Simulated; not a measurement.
# NiO2 (P-3m1): further runs

One crystal, NiO2, is run at these levels: PBEsol; tasks: relaxation of cell and atoms.

Program: an electronic-structure code. These are calculated values, not measurements. Logs are shortened: lines on timing, memory, paths and dates and some standing lists are left out, and cuts for length are marked.

### Step 1. The structure

Symmetry: P-3m1, No. 164, trigonal system. The conventional cell has a = 2.799 Å, b = 2.799 Å, c = 4.618 Å, α = 90.00°, β = 90.00°, γ = 120.00°. Ni (site symmetry -3m) is surrounded by 6 O at 1.88 Å. Around O (site symmetry 3m) lie 3 Ni at 1.88 Å.

The cell comes from a database or a generator and needn't be the stable form of this composition.

### Step 2. Relaxation of cell and atoms, PBEsol, collinear spin, ferromagnetic start, target pressure 20 GPa, at which the enthalpy is minimised

Input file input.yaml:

```yaml
crystal:
  lattice:
    - [2.798781865, 0.0, 0.0]
    - [-1.3993909325, 2.4238161948, 0.0]
    - [0.0, 0.0, 4.618273]
  atoms:
    - { symbol: Ni, position: [0.0, 0.0, 0.5], spin: 1.0 }
    - { symbol: O, position: [0.3333333333, 0.6666666667, 0.293961] }
    - { symbol: O, position: [0.6666666667, 0.3333333333, 0.706039] }
hamiltonian:
  xc: pbesol
  pseudopotentials: { kind: paw }
magnetization:
  spin_polarized: true
kpoints:
  mp_grid: { grid: [11, 11, 6] }
scf:
  occupations: { method: fermi_dirac, width: 0.05 }
output:
  forces: true
  stress: true
  eigenvalues: true
  write_density: true
  write_potential: true
  elf: true
  volumetric_format: npy
relax:
  f_tol: 0.01
  max_steps: 40
  cell: { stress_tol: 0.05, p_target: 20.0 }
```

Potentials or basis: built-in PAW.

Run with:

```bash
dft run input.yaml --threads 2 --pin off --max-ram 5632MiB --backend cpu --events-out ev --progress --plain --runs-dir out
```

Standard output:

```text
Warning: RAYON_NUM_THREADS=2 ignored (pool sized by the plan → 2); use --threads N
Engine: dft, x86_64-unknown-linux-gnu
Pseudopotentials: kind: paw
Pseudopotential: Ni, paw, valence charge 18, recommended cutoff 420 eV (normal), Ni.paw
Pseudopotential: O, paw, valence charge 6, recommended cutoff 420 eV (normal), O.paw
Functional definition: PBEsol
  exchange = pbesol_x
  correlation = pbesol_c
Crystal: 3 atoms, lattice volume = 31.329 Å³
Basis set: ecut = 420 eV, 603 PW (Γ), exchange–correlation on 40×40×64 points (8 copies of the dense FFT grid, shifted against one another)
Bands: 20, of which v1, the nominal top of the filled ones, is band 15 counted from 1 (14 counted from 0)
Symmetry: 12 space group operations
Space group: P-3m1 (ITA 164), of the structure as read, at distance tolerance 3.2e-5 Å
Magnetic group: BNS 164.85 (UNI 1315), of the structure as read, at distance tolerance 3.2e-5 Å
k-points: 84 of 726
Non-local potential: Ni, projectors of the file, l = 0: 3, l = 1: 2, l = 2: 3, l = 3: 1
Non-local potential: O, projectors of the file, l = 0: 2, l = 1: 2, l = 2: 1
PAW form: soft (Blöchl's): semilocal exchange-correlation on the pseudo side does not see the compensation charge
PAW frozen core: Ni, regenerated for the run's functional, and the local potential with it (the file was generated under x = pbe(κ = 0.804, μ = 0.2195149727645171), c = pbe(β = 0.06672455060314922))
PAW frozen core: O, regenerated for the run's functional, and the local potential with it (the file was generated under x = pbe(κ = 0.804, μ = 0.2195149727645171), c = pbe(β = 0.06672455060314922))
PAW one-centre angular grid: Ni, 590 points (default); XC on 64 Gauss nodes
PAW one-centre angular grid: O, 110 points (default); XC on 64 Gauss nodes
Initial density: superposition of atomic densities (chi_scale 0.1, normalization cell, long waves kept (reshape's long-wave potential 0.19 eV rms))
Starting moments: Σ|m| = 1 μB on 1 of 3 sites
Initial wavefunctions: pseudopotential atomic-orbital guess
Functional: x = pbesol(κ = 0.804, μ = 0.12345679012345678), c = pbesol(β = 0.046)
SCF iter   1: F=—  HF=-6922.379299 eV  |F-HF|=—  |Δ(HF+E_count)|=         —  Δρ=1.37e-1 (↑6.25e-2 ↓1.37e-1)  dr2=8.53e0  dr2_m=8.54e-1  M=0.020 μB ∫|m|=0.617 μB  β_m=0.30  ethr=3.10e-3  ⟨swp⟩=5.6  Hψ=14488  notcnv=0
Mixer restart at iter 1: flushing history
preconditioner: auto → none  [insulator: Δε(μ)=0.149 eV  Ē_g=14.184 eV  σ=0.050 eV  W_gap=0.63  n_scr=8 (ndim 8)  ℏωp=31.1 eV  f_vac=0.147  D(μ)=0.25/eV (n_scr^D=0)  ε∞_Penn≈5.8]
SCF iter   2: F=—  HF=-6924.472491 eV  |F-HF|=—  |Δ(HF+E_count)|=    2.09e0  Δρ=1.14e-1 (↑1.14e-1 ↓5.63e-2)  dr2=3.63e0  dr2_m=6.12e-1  M=0.027 μB ∫|m|=0.461 μB  β_m=0.26  ethr=3.10e-3  ⟨swp⟩=3.9  Hψ=9028  notcnv=0  defer=68
SCF iter   3: F=—  HF=-6923.242680 eV  |F-HF|=—  |Δ(HF+E_count)|=    1.23e0  Δρ=5.37e-2 (↑4.28e-2 ↓5.37e-2)  dr2=3.00e-1  dr2_m=4.43e-1  M=0.005 μB ∫|m|=0.469 μB  β_m=0.22  ethr=3.10e-3  ⟨swp⟩=3.0  Hψ=7291  notcnv=0  defer=43
SCF iter   4: F=—  HF=-6923.712036 eV  |F-HF|=—  |Δ(HF+E_count)|=         —  Δρ=4.11e-2 (↑3.97e-2 ↓4.11e-2)  dr2=7.32e-2  dr2_m=4.04e-1  M=0.000 μB ∫|m|=0.127 μB  β_m=0.49  ethr=1.00e-3  ⟨swp⟩=2.0  Hψ=5208  notcnv=0  defer=42
Mixer restart at iter 4: flushing history
SCF iter   5: F=—  HF=-6923.794126 eV  |F-HF|=—  |Δ(HF+E_count)|=   8.21e-2  Δρ=2.59e-2 (↑2.59e-2 ↓1.95e-2)  dr2=1.43e-2  dr2_m=1.32e-1  M=0.000 μB ∫|m|=0.085 μB  β_m=0.75  ethr=2.44e-4  ⟨swp⟩=2.6  Hψ=5544  notcnv=0  defer=36
SCF iter   6: F=—  HF=-6923.913624 eV  |F-HF|=—  |Δ(HF+E_count)|=   1.19e-1  Δρ=3.38e-2 (↑2.59e-2 ↓3.38e-2)  dr2=8.51e-1  dr2_m=4.61e-3  M=-0.000 μB ∫|m|=0.027 μB  β_m=0.47  ethr=4.76e-5  ⟨swp⟩=3.1  Hψ=8305  notcnv=0  defer=21  recentre
SCF iter   7: F=—  HF=-6923.824755 eV  |F-HF|=—  |Δ(HF+E_count)|=   8.89e-2  Δρ=3.52e-3 (↑3.52e-3 ↓1.78e-3)  dr2=1.11e-3  dr2_m=1.75e-3  M=-0.000 μB ∫|m|=0.024 μB  β_m=0.58  ethr=4.76e-5  ⟨swp⟩=3.1  Hψ=8297  notcnv=0  defer=20
SCF iter   8: F=—  HF=-6923.825010 eV  |F-HF|=—  |Δ(HF+E_count)|=   2.56e-4  Δρ=1.33e-3 (↑4.62e-4 ↓1.33e-3)  dr2=3.52e-4  dr2_m=1.22e-4  M=-0.000 μB ∫|m|=0.009 μB  β_m=0.72  ethr=3.71e-6  ⟨swp⟩=1.7  Hψ=4834  notcnv=0  defer=20
SCF iter   9: F=—  HF=-6923.824988 eV  |F-HF|=—  |Δ(HF+E_count)|=   2.29e-5  Δρ=1.43e-4 (↑1.21e-4 ↓1.43e-4)  dr2=1.34e-6  dr2_m=4.18e-6  M=-0.000 μB ∫|m|=0.002 μB  β_m=0.76  ethr=1.17e-6  ⟨swp⟩=1.8  Hψ=4243  notcnv=0  defer=20
SCF iter  10: F=—  HF=-6923.825005 eV  |F-HF|=—  |Δ(HF+E_count)|=   1.75e-5  Δρ=1.10e-4 (↑1.10e-4 ↓8.40e-5)  dr2=8.35e-6  dr2_m=2.55e-7  M=-0.000 μB ∫|m|=0.000 μB  β_m=0.76  ethr=4.46e-9  ⟨swp⟩=2.1  Hψ=5891  notcnv=0  defer=20
SCF iter  11: F=—  HF=-6923.825006 eV  |F-HF|=—  |Δ(HF+E_count)|=   1.33e-6  Δρ=2.53e-5 (↑2.53e-5 ↓1.05e-5)  dr2=3.00e-7  dr2_m=1.87e-8  M=-0.000 μB ∫|m|=0.000 μB  β_m=0.66  ethr=4.46e-9  ⟨swp⟩=2.0  Hψ=5712  notcnv=0  defer=20
SCF iter  12: F=—  HF=-6923.825006 eV  |F-HF|=—  |Δ(HF+E_count)|=   4.43e-8  Δρ=4.34e-6 (↑4.34e-6 ↓2.71e-6)  dr2=5.40e-9  dr2_m=1.20e-9  M=-0.000 μB ∫|m|=0.000 μB  β_m=0.71  ethr=9.99e-10  ⟨swp⟩=2.1  Hψ=4971  notcnv=0  defer=20
SCF iter  13: F=—  HF=-6923.825006 eV  |F-HF|=—  |Δ(HF+E_count)|=  3.31e-10  Δρ=5.44e-7 (↑4.26e-7 ↓5.44e-7)  dr2=8.01e-11  dr2_m=3.09e-11  M=-0.000 μB ∫|m|=0.000 μB  β_m=0.75  ethr=1.80e-11  ⟨swp⟩=2.0  Hψ=4864  notcnv=0  defer=20
SCF iter  14: F=-6923.825006 eV  HF=-6923.825006 eV  |F-HF|=1.68e-10  |Δ(HF+E_count)|=  2.46e-11  Δρ=4.60e-7 (↑4.46e-7 ↓4.60e-7)  dr2=1.74e-10  dr2_m=7.73e-13  M=-0.000 μB ∫|m|=0.000 μB  ethr=1.00e-12  ⟨swp⟩=5.1  Hψ=16954  notcnv=0
WARN: the starting moments were not kept: the SCF closed with an absolute magnetisation of 5.7e-7 μB, where they sum to 1 μB in size (1 site). That is at most 0.1 of that sum. Measured as dr2_m measures the in/out step, that magnetisation stands 1.3e-13 eV from none, at or under the dr2_threshold of 1.0e-7 eV: it is no larger than a step whose dr2_m would equal this threshold. The system may hold no moment; this SCF shows only that its start led to no more than that. To try another start: raise the starting moments (crystal.atoms[].spin, magnetization.per_species, magnetization.initial_magnetization, or on a non-collinear deck that types none of these the spinor_matrix: blocks that start its atoms; where the total moment is fixed, keep their sum and leave initial_magnetization as it is; typed ones take the place of any that the run laid by itself, positive ones on a crystal's lanthanoids without a Hubbard term where scf.initial_density.shell_occupations: [] is typed) or, if the notice of its spin-set hold's release reads "site moments contracting" or "site moments show no strong build", lengthen the hold (scf.mixing.spin_hold: { on: { confirm: 4 } }). Each may lead to a state that holds a moment. A second SCF, from the converged charge density, with the starting moments and any scf.initial_density.shell_occupations laid on it anew, would have followed, and was not run: the deck does not ask for one (magnetization.retry_lost_moments is false, the default). To let it run, set magnetization.retry_lost_moments: true and run the deck again, where that key's refused combinations let it; where memory then withholds it, that run's warning says so.
SCF 1 converged in 14 iterations: F = -6923.825006 eV  dr2 = 1.74e-10
[... 172 lines left out ...]
SCF iter   5: F=—  HF=-6923.576476 eV  |F-HF|=—  |Δ(HF+E_count)|=  6.28e-11  Δρ=1.96e-7 (↑1.96e-7 ↓1.87e-7)  dr2=3.87e-11  dr2_m=1.30e-14  M=-0.000 μB ∫|m|=0.000 μB  β_m=0.72  ethr=1.00e-12  ⟨swp⟩=1.0  Hψ=3360  notcnv=0
SCF iter   6: F=—  HF=-6923.576476 eV  |F-HF|=—  |Δ(HF+E_count)|=  5.73e-11  Δρ=9.53e-8 (↑9.53e-8 ↓9.27e-8)  dr2=6.43e-12  dr2_m=1.16e-15  M=-0.000 μB ∫|m|=0.000 μB  β_m=0.70  ethr=1.00e-12  ⟨swp⟩=2.4  Hψ=4426  notcnv=0
SCF iter   7: F=—  HF=-6923.576476 eV  |F-HF|=—  |Δ(HF+E_count)|=  6.37e-12  Δρ=2.36e-7 (↑2.36e-7 ↓2.35e-7)  dr2=3.96e-11  dr2_m=2.37e-16  M=0.000 μB ∫|m|=0.000 μB  β_m=0.75  ethr=1.00e-12  ⟨swp⟩=1.0  Hψ=3360  notcnv=0
SCF iter   8: F=-6923.576476 eV  HF=-6923.576476 eV  |F-HF|=1.82e-12  |Δ(HF+E_count)|=  1.82e-12  Δρ=6.78e-8 (↑6.78e-8 ↓6.74e-8)  dr2=2.89e-12  dr2_m=1.09e-17  M=0.000 μB ∫|m|=0.000 μB  ethr=1.00e-12  ⟨swp⟩=4.0  Hψ=13033  notcnv=0
the starting moments were not kept: the SCF closed with an absolute magnetisation of 1.4e-9 μB, where they sum to 1 μB in size (1 site). That is at most 0.1 of that sum. Measured as dr2_m measures the in/out step, that magnetisation stands 2.2e-18 eV from none, at or under the dr2_threshold of 3.0e-11 eV: it is no larger than a step whose dr2_m would equal this threshold.
SCF 12 converged in 8 iterations: F = -6923.576476 eV  dr2 = 2.89e-12
relax step  12: F+E_penalty+E_count = -6923.57647569 eV  Δ(F+E_penalty+E_count) = +3.834e-5 eV  max|allowed force component| = 4.109e-5 eV/Å  Δτ_max = 0.0000 Å  P = +20.001 GPa  Ω = 24.227 Å³  stress off target by 5.37e-3 GPa  SCF on the basis re-selected at this cell (its energy is not comparable with the rows above)  (8 SCF iters)
basis re-selected at this cell: Δ(F+E_penalty+E_count) = +3.834e-5 eV, ΔP = -0.002 GPa vs the last step (what re-selecting the basis moved, of the pressure what is left beyond the Pulay correction that the steps carried, after the strain that the cell walked since its last selection, with what the two solves' SCF thresholds leave and, on support functions, any second-order correction that the steps lacked; it is no measure of the basis error at this ecutwfc). This SCF's stress stands 5.37e-3 GPa from its target on what of the cell is left free (relax.cell.stress_tol is 5.00e-2 GPa) and its largest allowed force component is 4.11e-5 eV/Å (relax.f_tol is 1.00e-2 eV/Å): within both
SCF converged after 8 iterations
Magnetization: 0.0000 μB (15.0000 up, 15.0000 down)
Absolute magnetization: 0.0000 μB (∫|ρ↑−ρ↓|, with the PAW one-centre terms)
Spin contamination: 0.0000 ħ² per cell (⟨S²⟩ above its minimum at these occupations)
Per-site moments (μB) at R_I (Å): [(6.556793047993265e-10, 0.7561603499469669), (-2.5327349117099977e-10, 0.7561603499469669), (-2.532735017292593e-10, 0.7561603499469669)]
Free energy (F): -6923.576476 eV
Harris-Foulkes:  -6923.576476 eV  (|F-HF|=1.82e-12)
Internal energy: -6923.576366 eV  (E = F + TS)
E sigma→0 (E₀):  -6923.576421 eV
Entropy (-TS):   -0.000110 eV (-0.037 meV/atom)
Fermi energy:    12.407392 eV
--- Per-component energies (eV) ---
  E_band       = -377.261913
  E_kinetic    = 628.548212
  E_local      = -4825.547988  (includes V_loc(G=0)·N_el)
  E_nonlocal   = 724.105245
  E_hartree    = 1983.106209
  E_xc         = -230.700401
  E_vxc        = -297.054331  (∫ρ·V_xc dr)
  E_paw        = -1887.950747  (= ΣΔE_a)
  E_vpaw       = -573.530286  (= ΣTr[D̂ρ^β])
  E_aug_tail   = 0.004736  (compensation charges beyond the density's cutoff)
  E_ewald      = -3315.409497
  E_core_change = 0.267865  (= ΣΔE_core)
  E_smearing   = -0.000110  (= −TS)
  E_closure    = -0.000000  (closes the sum)
  Σ components = -6923.576476   (vs F -6923.576476, Δ=0.00e0)
--- Forces (eV/Å), atoms counted from 1 ---
  atom   1  Ni     0.00000000     0.00000000     0.00000000
  atom   2  O      0.00000000     0.00000000    -0.00004109
  atom   3  O     -0.00000000    -0.00000000     0.00004109
  max |Σ_I F_I| component: 1.05e-30 eV/Å
--- Stress (GPa, compression-positive) ---
       20.004303       0.000000       0.000000
        0.000000      20.004303       0.000000
        0.000000       0.000000      19.994633
  P = ⅓ Tr σ = 20.0011 GPa (200.011 kbar)
--- Band table (eV; the first three rows and the last of 168) ---
  k-point 0 ↑: bands = ["-92.2865", "-52.8677", "-52.8677", "-52.6066", "-8.9028", "-5.2027", "4.5952", "5.6498", "5.6498", "9.4698", "9.4698", "10.6130", "10.6130", "11.2468", "11.9747", "13.9425", "13.9425", "20.6403", "22.7333", "31.6753"]
  k-point 1 ↑: bands = ["-92.2865", "-52.8677", "-52.8677", "-52.6067", "-8.7554", "-5.4905", "5.0233", "5.6759", "5.6759", "9.4599", "9.4599", "10.5182", "10.5182", "10.7773", "11.9329", "14.0388", "14.0388", "21.1012", "22.9354", "31.3527"]
  k-point 2 ↑: bands = ["-92.2865", "-52.8677", "-52.8677", "-52.6070", "-8.3725", "-6.1327", "5.7292", "5.7292", "6.0839", "9.4426", "9.4426", "9.6105", "10.3346", "10.3346", "11.9010", "14.2203", "14.2203", "22.1149", "23.2469", "30.9790"]
  k-point 83 ↓: bands = ["-92.2791", "-52.9218", "-52.9084", "-52.5957", "-6.2017", "-6.1601", "4.8953", "5.0937", "6.8775", "7.4718", "8.2374", "8.5397", "9.8685", "10.6527", "10.7788", "13.8958", "13.9060", "25.4328", "27.3911", "27.8782"]
--- Relaxed structure (9 steps of the walk, 9 accepted, 3 SCFs on fresh bases) ---
  F+E_penalty+E_count = -6923.57647569 eV   max|allowed force component| = 4.109e-5 eV/Å   (the final SCF, on the basis selected at the relaxed cell)
  cell:  # Å, volume = 24.2274 Å³
    - [2.740316350071588, 0.0, 0.0]
    - [-1.370158175035794, 2.373183573567846, 4.935935415495448e-34]
    - [0.0, 9.404796167427175e-34, 3.725416353863448]
  atoms:
    - { symbol: Ni, position: [8.500923429953006e-35, 9.932322573295972e-36, 0.49999999999999994] }
    - { symbol: O, position: [0.3333333333333333, 0.6666666666666666, 0.2514767447062578] }
    - { symbol: O, position: [0.6666666666666666, 0.3333333333333333, 0.7485232552937421] }
```

It took 37 s on 2 threads of AMD EPYC 7R43 (Zen 3), shared host; peak memory 0.45 GiB.

Results:

```
Free energy                                            : -6923.5765 eV
Relaxed volume                                         : 8.08 Å³/atom
Relaxed cell                                           : a = 2.740 Å, b = 2.740 Å, c = 3.725 Å, α = 90.00°, β = 90.00°, γ = 120.00°
Space group after relaxing (to 0.05 Å)                 : P-3m1 (No. 164)
Energy change on relaxing (the enthalpy is what falls) : +82.8 meV/atom
Ionic steps                                            : 12
Pressure after relaxing                                : 20.0 GPa
Band gap on the k mesh                                 : 0.55 eV, indirect (least direct gap 0.83 eV)
Net moment                                             : 0.00 μB per cell
Absolute moment                                        : 0.00 μB per cell
```

The path:
```
step  energy change (eV)  largest force (eV/Å)  volume (Å³)
   1              0.0000                0.4750        31.33
   2              0.0069                0.1989        28.68
   3              0.0900                0.2320        26.51
   4              0.1640                0.1303        25.09
   5              0.2709                0.0708        23.96
   6              0.2138                0.0324        24.40
   7              0.2175                0.0011        24.37
   8              0.2315                0.0016        24.37
   9              0.2468                0.0012        24.23
  10              0.2478                0.0013        24.23
  11              0.2485                0.0001        24.23
  12              0.2485                0.0000        24.23
```

Final structure:
```cif
data_structure
_symmetry_space_group_name_H-M 'P 1'
_symmetry_Int_Tables_number 1
_cell_length_a 2.7403
_cell_length_b 2.7403
_cell_length_c 3.7254
_cell_angle_alpha 90.000
_cell_angle_beta 90.000
_cell_angle_gamma 120.000
_cell_volume 24.23
loop_
_atom_site_label
_atom_site_type_symbol
_atom_site_fract_x
_atom_site_fract_y
_atom_site_fract_z
_atom_site_occupancy
Ni1 Ni 0.00000 0.00000 0.50000 1
O1 O 0.33333 0.66667 0.25148 1
O2 O 0.66667 0.33333 0.74852 1
```

Caveat: the volume moved by over 15 %; odd divisions of the mesh miss points on the zone boundary, where band edges often lie, so the gap on the mesh can be too wide; the plane-wave basis is chosen anew once the cell has moved, so the energies of steps on either side of that aren't comparable; the pressure holds a Pulay correction of +1.2 GPa for the finite cutoff; the PAW data sets come from PBE, with cores solved anew for the run's functional, which leaves a small shift of forces and pressure; the starting moments weren't kept. A k mesh can miss the band edges.

### Step 3. Relaxation of cell and atoms, PBEsol, collinear spin, ferromagnetic start, target pressure 30 GPa, at which the enthalpy is minimised

input.yaml: that of step 2 with these lines changed.

```diff
@@ -29,2 +29,2 @@
   max_steps: 40
-  cell: { stress_tol: 0.05, p_target: 20.0 }
+  cell: { stress_tol: 0.05, p_target: 30.0 }
```

Potentials or basis: built-in PAW.

Run with:

```bash
dft run input.yaml --threads 2 --pin off --max-ram 5632MiB --backend cpu --events-out ev --progress --plain --runs-dir out
```

Run time: 40 s. Hardware: 2 threads of AMD EPYC 7R43 (Zen 3), shared host; peak memory 0.44 GiB.

Results (log left out):

- Free energy: -6923.4115 eV
- Relaxed volume: 7.72 Å³/atom
- Relaxed cell: a = 2.723 Å, b = 2.723 Å, c = 3.607 Å, α = 90.00°, β = 90.00°, γ = 120.00°
- Space group after relaxing (to 0.05 Å): P-3m1 (No. 164)
- Energy change on relaxing (the enthalpy is what falls): +137.8 meV/atom
- Ionic steps: 13
- Pressure after relaxing: 30.0 GPa
- Band gap on the k mesh: 0.53 eV, indirect (least direct gap 0.81 eV)
- Net moment: 0.00 μB per cell
- Absolute moment: 0.00 μB per cell

Step by step:
| step | energy change (eV) | largest force (eV/Å) | volume (Å³) |
| --- | --- | --- | --- |
| 1 | 0.0000 | 0.4750 | 31.33 |
| 2 | 0.0195 | 0.1238 | 28.41 |
| 3 | 0.1537 | 0.3989 | 25.99 |
| 4 | 0.2601 | 0.3091 | 24.47 |
| 5 | 0.3472 | 0.2651 | 23.50 |
| 6 | 0.3897 | 0.0912 | 23.21 |
| 7 | 0.3790 | 0.0032 | 23.27 |
| 8 | 0.3937 | 0.0016 | 23.27 |
| 9 | 0.4127 | 0.0006 | 23.16 |
| 10 | 0.4116 | 0.0002 | 23.17 |
| 11 | 0.4123 | 0.0003 | 23.17 |
| 12 | 0.4135 | 0.0000 | 23.16 |
| 13 | 0.4135 | 0.0001 | 23.16 |

Final structure:
```
Ni O
1.0
     2.72277    0.00000    0.00000
    -1.36138    2.35799    0.00000
     0.00000    0.00000    3.60712
Ni O
1 2
Direct
  0.00000 0.00000 0.50000
  0.33333 0.66667 0.24457
  0.66667 0.33333 0.75543
```

Levels at points of the mesh, in eV from the valence-band top:
Spin up:
| k point | band 11 | band 12 | band 13 | band 14 | band 15 | band 16 | band 17 | band 18 | band 19 | band 20 |
| --- | --- | --- | --- | --- | --- | --- | --- | --- | --- | --- |
| (0.00, 0.00, 0.00) | -2.77 | -1.59 | -1.59 | -0.96 | -0.05 | 1.73 | 1.73 | 8.77 | 10.52 | 19.65 |
| (0.00, 0.00, -0.50) | -2.82 | -2.82 | -2.08 | -2.08 | -0.27 | 2.21 | 2.21 | 11.01 | 11.29 | 19.63 |
Spin down:
```
            k point  band 12  band 13  band 14  band 15  band 16  band 17  band 18  band 19
 (0.00, 0.00, 0.00)    -1.59    -1.59    -0.96    -0.05     1.73     1.73     8.77    10.52
(0.00, 0.00, -0.50)    -2.82    -2.08    -2.08    -0.27     2.21     2.21    11.01    11.29
```

Caveat: the volume moved by over 15 %; odd divisions of the mesh miss points on the zone boundary, where band edges often lie, so the gap on the mesh can be too wide; the plane-wave basis is chosen anew once the cell has moved, so the energies of steps on either side of that aren't comparable; the pressure holds a Pulay correction of +1.3 GPa for the finite cutoff; the PAW data sets come from PBE, with cores solved anew for the run's functional, which leaves a small shift of forces and pressure; the starting moments weren't kept.
